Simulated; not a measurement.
**KAuF4: a ladder of calculations**

Cell of run 1: an entry of the Crystallography Open Database (COD), atoms as given.

```cif
data_KAuF4
_symmetry_space_group_name_H-M 'I4/mcm'
_symmetry_Int_Tables_number 140
_cell_length_a 5.9900
_cell_length_b 5.9900
_cell_length_c 11.3800
_cell_angle_alpha 90.000
_cell_angle_beta 90.000
_cell_angle_gamma 90.000
loop_
_atom_site_label
_atom_site_type_symbol
_atom_site_symmetry_multiplicity
_atom_site_Wyckoff_symbol
_atom_site_fract_x
_atom_site_fract_y
_atom_site_fract_z
K K 4 a 0.0000 0.0000 0.2500
Au Au 4 d 0.0000 0.5000 0.0000
F F 16 l 0.1670 0.6670 0.1180
```

One atom of each set is listed; the run and its k-mesh use a cell of 12 atoms with edges of 7.09, 7.09, 7.09 Å.

Relaxed positions (PBE, cell held):

K (0.0000, 0.0000, 0.2500)
Au (0.0000, 0.5000, 0.0000)
F (0.1638, 0.6638, 0.1199)

All runs are DFT with the program (plane waves and PAW, scalar-relativistic unless spin–orbit coupling is named, Γ-centred meshes, Fermi–Dirac smearing where given) in this cell.

Run 1: PBE, atoms as given; 420 eV, 5×5×5 k-points, smearing 0.02 eV.
Run 2: PBE, atoms relaxed; 420 eV, 5×5×5 k-points, smearing 0.02 eV.
Run 3: r2SCAN, at the relaxed atoms; 500 eV, 5×5×5 k-points, smearing 0.02 eV.

```json
{"run": "1", "K V_zz (η)": "0.048 (0.00)", "Au V_zz (η)": "-30.8 (0.12)", "F V_zz (η)": "22.7 (0.04)"}
{"run": "2", "K V_zz (η)": "0.20 (0.00)", "Au V_zz (η)": "-29.1 (0.03)", "F V_zz (η)": "22.7 (0.05)"}
{"run": "3", "K V_zz (η)": "?", "Au V_zz (η)": "?", "F V_zz (η)": "?"}
```

V_zz in 10²¹ V/m².

Q: Estimate the row of run 3.

A: K: 0.28 (0.00); Au: -22.2 (0.06); F: 22.7 (0.04). It lies nearest to run 2, from whose tensors on these sites it differs by 6.88 at most (largest principal value of the difference, on Au). Taken one at a time, the functional (r2SCAN with its higher cutoff) moves the tensors on these sites by up to 6.88 (largest principal value of the change, on Au), the positions of the atoms (as given or relaxed) by 2.19 (Au).

Leaving out spin–orbit coupling shifts gradients on Au by a few per cent, and by more where contributions nearly cancel. With these PAW files V_zz is typically within 2 to 3 % of all-electron values, but misses above 10 % occur on Au. In run 3 the atoms aren't at the calculated equilibrium (largest force 0.30 eV/Å). Run 1: The values hang on the deposited positions: relaxing the atoms moves V_zz on K from 0.048 to 0.20.

Timing: 3 timed runs behind this (inputs of 12 atoms) took 9.8 to 23 s of wall time each, on one thread of Intel Xeon 6975P-C (Granite Rapids). Launch command: `dft run input.yaml --threads 1 --pin off --max-ram 2560MiB --backend cpu --events-out ev --progress --plain --runs-dir out`. The hosts were shared, so the times are rough. The program was a development build.
